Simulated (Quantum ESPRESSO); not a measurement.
# AlRh (Pm-3m) in Quantum ESPRESSO: reference runs, part 2 of 2

Quantum ESPRESSO 7.5. Earlier steps stand in the parts before.

## Step 5: Single point, PBE, 12.67 Å³/atom

pw.in

```
&CONTROL
  calculation = 'scf'
  prefix = 'pwscf'
  outdir = './tmp'
  pseudo_dir = './pseudo'
  tprnfor = .true.
  tstress = .true.
  disk_io = 'nowf'
/
&SYSTEM
  ibrav = 0
  nat = 2
  ntyp = 2
  ecutwfc = 60
  ecutrho = 440
  nbnd = 16
  occupations = 'smearing'
  smearing = 'fd'
  degauss = 0.00367493
/
&ELECTRONS
  conv_thr = 4d-10
  electron_maxstep = 120
  mixing_beta = 0.5
/
ATOMIC_SPECIES
Rh   102.9055 Rh_ONCV_PBE-1.0.oncvpsp.upf
Al    26.9815 Al.pbe-n-kjpaw_psl.1.0.0.UPF
CELL_PARAMETERS angstrom
   2.9370834499    0.0000000000    0.0000000000
   0.0000000000    2.9370834499    0.0000000000
   0.0000000000    0.0000000000    2.9370834499
ATOMIC_POSITIONS crystal
Rh     0.5000000000    0.5000000000    0.5000000000
Al     0.0000000000    0.0000000000    0.0000000000
K_POINTS automatic
9 9 9 0 0 0
```

Potentials or basis: SSSP 1.3 efficiency PBE.

Command:

```sh
OMP_NUM_THREADS=1 pw.x -in pw.in > pw.out
```

pw.out:

```text
This program is part of the open-source Quantum ESPRESSO suite
     for quantum simulation of materials; please cite
         "P. Giannozzi et al., J. Phys.:Condens. Matter 21 395502 (2009);
         "P. Giannozzi et al., J. Phys.:Condens. Matter 29 465901 (2017);
         "P. Giannozzi et al., J. Chem. Phys. 152 154105 (2020);
     in publications or presentations arising from this work. More details at

     file Al.pbe-n-kjpaw_psl.1.0.0.UPF: wavefunction(s)  3S 3P renormalized
     Message from routine setup:
     using ibrav=0 with symmetry is DISCOURAGED, use correct ibrav instead

     G-vector sticks info
     --------------------
     sticks:   dense  smooth     PW     G-vecs:    dense   smooth      PW
     Sum        1085     593    177                26745    10827    1839

     Using Slab Decomposition

     bravais-lattice index     =            0
     lattice parameter (alat)  =       5.5503  a.u.
     unit-cell volume          =     170.9801 (a.u.)^3
     number of atoms/cell      =            2
     number of atomic types    =            2
     number of electrons       =        20.00
     number of Kohn-Sham states=           16
     kinetic-energy cutoff     =      60.0000  Ry
     charge density cutoff     =     440.0000  Ry
     scf convergence threshold =      4.0E-10
     mixing beta               =       0.5000
     number of iterations used =            8  plain     mixing
     Exchange-correlation= SLA  PW   PBX  PBC
                           (   1   4   3   4   0   0   0)

     celldm(1)=   5.550283  celldm(2)=   0.000000  celldm(3)=   0.000000
     celldm(4)=   0.000000  celldm(5)=   0.000000  celldm(6)=   0.000000

     crystal axes: (cart. coord. in units of alat)
[... 91 lines left out ...]
     starting charge      19.9973, renormalised to      20.0000
     Starting wfcs are   14 randomized atomic wfcs +    2 random wfcs

     Self-consistent Calculation

     iteration #  1     ecut=    60.00 Ry     beta= 0.50
     Davidson diagonalization with overlap
     ethr =  1.00E-02,  avg # of iterations =  4.2

     Threshold (ethr) on eigenvalues was too large:
     Diagonalizing with lowered threshold

     Davidson diagonalization with overlap
     ethr =  4.14E-04,  avg # of iterations =  1.2

     total energy              =    -256.56205559 Ry
     estimated scf accuracy    <       0.08146623 Ry
[... 50 lines left out ...]
     iteration #  9     ecut=    60.00 Ry     beta= 0.50
     Davidson diagonalization with overlap
     ethr =  2.09E-12,  avg # of iterations =  2.0

     End of self-consistent calculation

          k = 0.0000 0.0000 0.0000 (  1357 PWs)   bands (ev):

   -60.5831 -28.4372 -28.4372 -28.4372   7.3015  13.1673  13.1673  16.6210
    16.6210  16.6210  23.6930  23.6930  23.6930  28.1761  28.1761  33.0530
[... 168 lines left out ...]
   -60.5472 -28.5673 -28.5669 -28.5669  12.1413  12.3419  12.3419  17.6142
    17.6142  20.1794  20.8268  21.5752  21.5752  25.6631  25.6631  26.0963

     the Fermi energy is    18.3712 ev

!    total energy              =    -256.58456654 Ry
     estimated scf accuracy    <          7.8E-12 Ry
     smearing contrib. (-TS)   =      -0.00016221 Ry
     internal energy E=F+TS    =    -256.58440433 Ry

     The total energy is F=E-TS. E is the sum of the following terms:
     one-electron contribution =     -82.45014093 Ry
     hartree contribution      =      52.49604702 Ry
     xc contribution           =     -24.86762311 Ry
     ewald contribution        =    -167.07473537 Ry
     one-center paw contrib.   =     -34.68795194 Ry

     convergence has been achieved in   9 iterations

     Forces acting on atoms (cartesian axes, Ry/au):

     atom    1 type  1   force =     0.00000000    0.00000000    0.00000000
     atom    2 type  2   force =     0.00000000    0.00000000    0.00000000

     Total force =     0.000000     Total SCF correction =     0.000000

     Computing stress (Cartesian axis) and pressure

          total   stress  (Ry/bohr**3)                   (kbar)     P=      139.24
   0.00094652   0.00000000   0.00000000          139.24        0.00        0.00
   0.00000000   0.00094652   0.00000000            0.00      139.24        0.00
   0.00000000   0.00000000   0.00094652            0.00        0.00      139.24

=------------------------------------------------------------------------------=
   JOB DONE.
=------------------------------------------------------------------------------=
```

What came out:

```yaml
Free_energy: -3491.0109 eV
Pressure: 13.9 GPa
Band_gap_on_the_k_mesh: none (metal or under the smearing width)
```

## Step 6: Single point, PBE, 12.93 Å³/atom

pw.in, as its differences from that of step 5:

```diff
@@ -29,5 +29,5 @@
 CELL_PARAMETERS angstrom
-   2.9370834499    0.0000000000    0.0000000000
-   0.0000000000    2.9370834499    0.0000000000
-   0.0000000000    0.0000000000    2.9370834499
+   2.9573398379    0.0000000000    0.0000000000
+   0.0000000000    2.9573398379    0.0000000000
+   0.0000000000    0.0000000000    2.9573398379
 ATOMIC_POSITIONS crystal
```

Potentials or basis: SSSP 1.3 efficiency PBE.

Command:

```sh
OMP_NUM_THREADS=1 pw.x -in pw.in > pw.out
```

Results (log left out):

- Free energy: -3491.0495 eV
- Pressure: 8.8 GPa
- Band gap on the k mesh: none (metal or under the smearing width)

## Step 7: Single point, PBE, 13.20 Å³/atom

pw.in, as its differences from that of step 6:

```diff
@@ -29,5 +29,5 @@
 CELL_PARAMETERS angstrom
-   2.9573398379    0.0000000000    0.0000000000
-   0.0000000000    2.9573398379    0.0000000000
-   0.0000000000    0.0000000000    2.9573398379
+   2.9773224700    0.0000000000    0.0000000000
+   0.0000000000    2.9773224700    0.0000000000
+   0.0000000000    0.0000000000    2.9773224700
 ATOMIC_POSITIONS crystal
```

Command:

```sh
OMP_NUM_THREADS=1 pw.x -in pw.in > pw.out
```

The run converged. Its results:

| Item | Value |
| --- | --- |
| Free energy | -3491.0722 eV |
| Pressure | 4.3 GPa |
| Band gap on the k mesh | none (metal or under the smearing width) |

## Step 8: Single point, PBE, 13.46 Å³/atom

pw.in, as its differences from that of step 7:

```diff
@@ -29,5 +29,5 @@
 CELL_PARAMETERS angstrom
-   2.9773224700    0.0000000000    0.0000000000
-   0.0000000000    2.9773224700    0.0000000000
-   0.0000000000    0.0000000000    2.9773224700
+   2.9970404120    0.0000000000    0.0000000000
+   0.0000000000    2.9970404120    0.0000000000
+   0.0000000000    0.0000000000    2.9970404120
 ATOMIC_POSITIONS crystal
```

Command:

```sh
OMP_NUM_THREADS=1 pw.x -in pw.in > pw.out
```

The run converged. Its results:

| Quantity | Value |
| --- | --- |
| Free energy | -3491.0806 eV |
| Pressure | 0.2 GPa |
| Band gap on the k mesh | none (metal or under the smearing width) |

## Step 9: Single point, PBE, 13.72 Å³/atom

pw.in, as its differences from that of step 8:

```diff
@@ -29,5 +29,5 @@
 CELL_PARAMETERS angstrom
-   2.9970404120    0.0000000000    0.0000000000
-   0.0000000000    2.9970404120    0.0000000000
-   0.0000000000    0.0000000000    2.9970404120
+   3.0165022587    0.0000000000    0.0000000000
+   0.0000000000    3.0165022587    0.0000000000
+   0.0000000000    0.0000000000    3.0165022587
 ATOMIC_POSITIONS crystal
```

Potentials or basis: SSSP 1.3 efficiency PBE.

Command:

```sh
OMP_NUM_THREADS=1 pw.x -in pw.in > pw.out
```

The run converged. Its results:

```yaml
Free_energy: -3491.0762 eV
Pressure: -3.5 GPa
Band_gap_on_the_k_mesh: none (metal or under the smearing width)
```

## Step 10: Single point, PBE, 13.99 Å³/atom

pw.in, as its differences from that of step 9:

```diff
@@ -29,5 +29,5 @@
 CELL_PARAMETERS angstrom
-   3.0165022587    0.0000000000    0.0000000000
-   0.0000000000    3.0165022587    0.0000000000
-   0.0000000000    0.0000000000    3.0165022587
+   3.0357161669    0.0000000000    0.0000000000
+   0.0000000000    3.0357161669    0.0000000000
+   0.0000000000    0.0000000000    3.0357161669
 ATOMIC_POSITIONS crystal
```

Command:

```sh
OMP_NUM_THREADS=1 pw.x -in pw.in > pw.out
```

The run converged. Its results:

```yaml
Free_energy: -3491.0602 eV
Pressure: -6.8 GPa
Band_gap_on_the_k_mesh: none (metal or under the smearing width)
```

## Step 11: Equation of state, PBE

Potentials or basis: SSSP 1.3 efficiency PBE.

No new run: the results of the series are fitted here.

What came out:

```yaml
Equilibrium_volume: 13.50 Å³/atom
Bulk_modulus: 196 GPa
Pressure_derivative_of_the_bulk_modulus: 4.5
```

Energy against volume, from the lowest point:
```csv
volume (Å³/atom),energy (meV/atom)
12.404,63.05
12.668,34.87
12.932,15.56
13.196,4.20
13.460,0.00
13.724,2.22
13.988,10.18
```

## Step 12: The runs side by side

| task | cell | gap on the mesh (eV) | pressure (GPa) |
| --- | --- | --- | --- |
| single point | as given | none | 4.3 |
| single point | atoms moved at random, drawn with an rms of 0.05 Å | none | 5.2 |
| equation of state | as given | - | - |

Alike in all rows: level PBE; potentials or basis SSSP 1.3 efficiency PBE; no spin polarisation; k mesh 9 × 9 × 9; cutoff (eV) 816; smearing fermi-dirac 0.05 eV.

Absolute energies hang on the potentials; compare differences alone.
